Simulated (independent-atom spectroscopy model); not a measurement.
## Photoelectron survey of ZnH₂O₂

Material: ZnH₂O₂, density 3.196 g/cm³ (from a DFT-relaxed cell). Simulated without chemical shifts from Dirac-Slater cross sections, dipole angular factors and TPP-2M paths; analyser transmission is flat. The TPP-2M gap parameter is set to 0, which shortens the paths if the solid is an insulator. Listed are full shells bound by more than 14 eV, with kinetic energy above 150 eV and area above 1 % of the strongest (a doublet is listed only if both partners pass the cuts on binding and kinetic energy, and then whole if its stronger partner passes 1 %); Auger lines and the 2s levels of N, O and F are left out, and shallow levels are bands in real solids.

Conditions: photon energy 1486.7 eV, 54.7° between source and analyser.

| binding energy (eV) | assignment | relative intensity |
| --- | --- | --- |
| 88.6 | Zn 3p3/2 | 22.3 |
| 91.4 | Zn 3p1/2 | 11.6 |
| 139.8 | Zn 3s | 12.2 |
| 532.0 | O 1s | 51.9 |
| 1021.8 | Zn 2p3/2 | 100.0 |
| 1044.9 | Zn 2p1/2 | 49.9 |
| 1196.2 | Zn 2s | 23.0 |

Q: How do the shares of the listed intensity compare with the atomic fractions?

A: Zn: 80.8 % of the intensity, 20.0 % of the atoms; O: 19.2 % of the intensity, 40.0 % of the atoms. Subshell cross sections and mean free paths differ from peak to peak. No peak is listed for H (not excited, outside the range or under the cut).
